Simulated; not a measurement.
Runs of the program on TiSe2. Symmetry: P-3m1, No. 164, trigonal system. Conventional cell: a = 3.536 Å, b = 3.536 Å, c = 6.004 Å, α = 90.00°, β = 90.00°, γ = 120.00°. Se (site symmetry 3m) has 3 Ti at 2.55 Å as nearest neighbours. Around Ti (site symmetry -3m) lie 6 Se at 2.55 Å.

```tsv
level	U	gap on the mesh (eV)	pressure (GPa)	largest force (eV/Å)
PBEsol+U	Ti d U = 2 eV	none	-0.6	(b)
PBEsol+U	Ti d U = 4 eV	none	1.8	0.03
PBEsol+U	Ti d U = 6 eV	0.59	(a)	0.15
PBEsol	-	none	-2.3	0.10
PBEsol+U	Ti d U = 8 eV	1.02	7.1	0.33
```

Alike in all rows: task density of states; potentials or basis all-electron LAPW, scalar-relativistic; no spin polarisation; cell as given; k mesh 9 × 9 × 5; cutoff (eV) 248; smearing fermi-dirac 0.05 eV; basis error allowed 0.002 eV/atom.

Problem. Fill in the values left out.

Solution. (a) 4.5; (b) 0.04.

Caveats: this functional lacks dispersion, which binds the layers, so the pressure and a relaxed spacing across them are unreliable; U is the effective U less J, on atomic orbitals that reach past the spheres (some runs); U without spin polarisation on a metal has little footing (some runs); an odd mesh through Γ misses points on the zone boundary, where band edges often lie (some runs).

A k mesh can miss the band edges, and the runs leave out spin-orbit coupling on Se.

A gap of «none» marks a metal or a gap under the smearing width.

Time and hardware: 5 timed runs behind this (inputs of 3 atoms) took 26 to 45 s of wall time each (median 38 s), on 2 threads of Intel Xeon at 2.5 GHz (Skylake/Cascade Lake). Launch command: `dft run input.yaml --threads 2 --pin off --max-ram 8192MiB --backend cpu --events-out ev --progress --plain --runs-dir out`. The hosts were shared, so the times are rough. The program was a development build.
